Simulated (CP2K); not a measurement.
The system is CuPd.

```
CELL_PARAMETERS angstrom
2.67001 0.00000 0.00000
-0.94546 2.49701 0.00000
0.00000 0.00000 4.18800
ATOMIC_POSITIONS crystal
Pd 0.50000 0.50000 0.50000
Cu 0.00000 0.00000 0.00000
```

The cell comes from a database or a generator and needn't be the stable form of this composition.

| Quantity | Value |
| --- | --- |
| Program | CP2K 2026.2 |
| Task | relaxation of cell and atoms |
| Functional | PBEsol |
| Potentials or basis | POTENTIAL_UZH Pd GTH-PBE-q18, Cu GTH-PBE-q11; TZVP-MOLOPT-PBE-GTH basis |
| Density cutoff | 6803 eV |
| k mesh | 8 × 8 × 5 |
| Occupations | fermi-dirac, width 0.1 eV |
| Spin | no spin polarisation |

At the start: pressure -6.9 GPa; volume 13.96 Å³/atom.

Q: Where does the relaxation end?

A: Over 16 steps the energy falls by 18.7 meV/atom and the volume is 13.40 Å³/atom (-4.0 %); space group Cmmm (No. 65, to 0.05 Å).

The path:
| step | energy change (eV) | largest force (eV/Å) | volume (Å³) |
| --- | --- | --- | --- |
| 1 | 0.0000 | 0.0000 | 27.92 |
| 2 | -0.0053 | 0.0000 | 27.80 |
| 3 | -0.0266 | 0.0000 | 26.65 |
| 4 | -0.0269 | 0.0000 | 26.77 |
| 5 | -0.0269 | 0.0000 | 26.77 |
| 6 | -0.0282 | 0.0000 | 26.71 |
| 7 | -0.0283 | 0.0000 | 26.72 |
| 8 | -0.0287 | 0.0000 | 26.78 |
| 9 | -0.0296 | 0.0000 | 26.86 |
| 10 | -0.0329 | 0.0000 | 27.05 |
| 11 | -0.0318 | 0.0000 | 27.16 |
| 12 | -0.0359 | 0.0000 | 26.97 |
| 13 | -0.0369 | 0.0000 | 26.90 |
| 14 | -0.0374 | 0.0000 | 26.79 |
| 15 | -0.0374 | 0.0000 | 26.80 |
| 16 | -0.0374 | 0.0000 | 26.80 |

Final structure:
```yaml
crystal:
  lattice:
    - [2.63300, 0.00000, 0.00000]
    - [-1.15816, 2.37357, 0.00000]
    - [0.00000, 0.00000, 4.28820]
  atoms:
    - { symbol: Pd, position: [0.50000, 0.50000, 0.50000] }
    - { symbol: Cu, position: [0.00000, 0.00000, 0.00000] }
```

Caveat: the potentials were made for another functional, which shifts forces and pressure; the basis of atomic orbitals isn't converged, which shifts pressures, moduli and gaps.

Time and hardware: the PBEsol cell relaxation behind this (2 atoms in its input) took 34 min of wall time on one thread of Arm Neoverse V2. Command: `OMP_NUM_THREADS=1 cp2k.psmp -i cupd_vcrelax.inp -o cupd_vcrelax.out`. The host was shared with other jobs, which can slow a run.
